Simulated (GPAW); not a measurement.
The system is WSeS.

```
CELL_PARAMETERS angstrom
3.24811 0.00000 0.00000
-1.62406 2.81295 0.00000
0.00000 0.00000 13.45876
ATOMIC_POSITIONS crystal
W 0.66667 0.33333 0.74315
W 0.33333 0.66667 0.25685
Se 0.66667 0.33333 0.13072
Se 0.33333 0.66667 0.86928
S 0.33333 0.66667 0.62976
S 0.66667 0.33333 0.37024
```

The cell comes from a database or a generator and needn't be the stable form of this composition.

| Quantity | Value |
| --- | --- |
| Program | GPAW 26.7.0 |
| Task | relaxation of cell and atoms |
| Functional | PBEsol |
| Dispersion | D3(BJ)+ATM |
| Potentials or basis | PAW data sets generated in the run's folder for this functional |
| Cutoff | 600 eV |
| Basis | pw |
| k mesh | 6 × 6 × 2 |
| Occupations | fermi-dirac, width 0.05 eV |
| Spin | no spin polarisation |

At the start: pressure -5.3 GPa; volume 20.49 Å³/atom.

Q: Where does the relaxation end?

A: Over 20 steps the energy falls by 47.6 meV/atom and the volume is 17.73 Å³/atom (-13.5 %); space group P-3m1 (No. 164, to 0.05 Å).

The path:
```
step  energy change (eV)  largest force (eV/Å)  pressure (GPa)  volume (Å³)
   1              0.0000                0.1016           -5.34       122.97
   2             -0.0194                0.0384           -4.62       122.37
   3             -0.0849                0.5616           -0.24       118.50
   4             -0.1010                0.5265            0.22       117.56
   5             -0.1412                0.2096            0.40       114.57
   6             -0.1458                0.0864           -0.15       114.42
   7             -0.1526                0.0779           -0.92       114.20
   8             -0.1648                0.2679           -1.75       113.55
   9             -0.1951                0.5698           -2.90       111.41
  10             -0.2300                0.7923           -3.22       108.08
  11             -0.2570                0.6375           -2.41       107.02
  12             -0.2821                0.0706           -0.27       106.94
  13             -0.2825                0.0480            0.03       106.45
  14             -0.2827                0.0375            0.04       106.48
  15             -0.2829                0.0628            0.02       106.52
  16             -0.2834                0.0982           -0.01       106.56
  17             -0.2842                0.1264           -0.06       106.56
  18             -0.2850                0.1073           -0.08       106.50
  19             -0.2854                0.0464           -0.05       106.44
  20             -0.2855                0.0069           -0.01       106.40
```

Final structure:
```
W Se S
1.0
     3.17702    0.00000    0.00000
    -1.58851    2.75138    0.00000
     0.00000    0.00000   12.17251
W Se S
2 2 2
Direct
  0.66667 0.33333 0.74035
  0.33333 0.66667 0.25965
  0.66667 0.33333 0.11888
  0.33333 0.66667 0.88112
  0.33333 0.66667 0.61389
  0.66667 0.33333 0.38611
```

Caveat: the real-space grid changes only in steps as the cell moves.

Timing: the GPAW run behind this (6 atoms in its input) took 14 min of wall time on one thread of Arm Neoverse V2. The host was shared with other jobs, which can slow a run.
